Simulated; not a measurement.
Write the native input for the program that does the following.

```
Task                  : relaxation of cell and atoms
Functional            : PBEsol
Potentials or basis   : built-in PAW
Cutoff                : 420 eV (not typed: the program's choice for these potentials)
k mesh                : 7 × 7 × 7
Occupations           : fermi-dirac, width 0.05 eV
Spin                  : no spin polarisation
Target pressure       : 30 GPa
Target pressure (GPa) : 30
```

Crystal: In2Au.

```
Au In
1.0
     0.00000    3.25100    3.25100
     3.25100    0.00000    3.25100
     3.25100    3.25100    0.00000
Au In
1 2
Direct
  0.00000 0.00000 0.00000
  0.75000 0.75000 0.75000
  0.25000 0.25000 0.25000
```

The input as run:

input.yaml

```yaml
crystal:
  lattice:
    - [0.0, 3.251, 3.251]
    - [3.251, 0.0, 3.251]
    - [3.251, 3.251, 0.0]
  atoms:
    - { symbol: Au, position: [0.0, 0.0, 0.0] }
    - { symbol: In, position: [0.75, 0.75, 0.75] }
    - { symbol: In, position: [0.25, 0.25, 0.25] }
hamiltonian:
  xc: pbesol
  pseudopotentials: { kind: paw }
kpoints:
  mp_grid: { grid: [7, 7, 7] }
scf:
  occupations: { method: fermi_dirac, width: 0.05 }
output:
  forces: true
  stress: true
  eigenvalues: true
relax:
  f_tol: 0.01
  max_steps: 40
  cell: { stress_tol: 0.05, p_target: 30.0 }
```

Potentials or basis: built-in PAW.

Command:

```sh
$ dft run input.yaml --threads 2 --pin off --max-ram 5632MiB --backend cpu --events-out ev --progress --plain --runs-dir out
```

Results of the run:

The relaxed volume is 18.67 Å³/atom. The relaxed cell is a = 4.295 Å, b = 4.295 Å, c = 4.295 Å, α = 60.00°, β = 60.00°, γ = 60.00° and the space group after relaxing (to 0.05 Å) is Fm-3m (No. 225). The energy change on relaxing (the enthalpy is what falls) is +333.4 meV/atom, the ionic steps are 6 and the pressure after relaxing is 30.0 GPa. The band gap on the k mesh is none (metal or under the smearing width).

Caveat: the volume moved by over 15 %; the plane-wave basis is chosen anew once the cell has moved, so the energies of steps on either side of that aren't comparable; the PAW data sets come from PBE, with cores solved anew for the run's functional, which leaves a small shift of forces and pressure.

Run time: 9.1 s on 2 threads of Arm Neoverse V1, on a shared host, peak memory 0.37 GiB.
